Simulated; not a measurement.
**Fe2B (I4/mcm): electronic heat capacity from the density of states**

Computed with DFT PBE, scalar-relativistic, plane waves, PAW.

Plane waves to 420 eV, a k mesh through Γ of 12×12×12 on the computed 6-atom cell and Gaussian smearing (0.10 eV); collinear spin from starting moments 2.06 2.06 2.06 2.06 -0.13 -0.13 μB.

Relaxed cell: I4/mcm, a = 5.049 Å, b = 5.049 Å, c = 4.231 Å, α = 90.00°, β = 90.00°, γ = 90.00°, 6 atoms in the primitive cell. Whether it is the stable form of this composition wasn't checked.

The density of states at the Fermi level is 4.570 states/eV in the cell of 6 atoms (2 formula units; both spins, tetrahedra on a 18×18×18 mesh). The run ends with a moment of 7.31 μB a cell (largest on a site 1.87 μB), and the figure is for this state; a paramagnetic sample can have a quite different one. Another magnetic order, if the compound takes it, can change N(E_F) and the shape of the cell a good deal.

**Question.** What Sommerfeld coefficient does this give?

**Answer.** Per formula unit N(E_F) = 2.285 states/eV. γ = (π²/3) k_B² N(E_F) N_A = 2.357 mJ/(mol K²) per state/eV, so γ = 5.4 mJ/(mol K²), a mole of formula units. This is the bare band result: a measured γ of the same phase and magnetic order is as a rule larger by a factor 1 + λ from phonons and spin fluctuations. N(E_F) at one energy is sensitive to the mesh where the density of states has sharp peaks.

Only parallel moments were tried here.

Only this magnetic start was tried.

Run time: a run of the calculation behind this (6 atoms in its input, 2 SCF iterations) took 86 s (wall time) on 2 threads of Arm Neoverse V2, with a peak memory of 1.2 GiB. The command was `dft run input.yaml --threads 2 --pin off --max-ram 5120MiB --backend cpu --events-out ev --progress --plain --runs-dir out`. The host was shared, and the program was a development build.
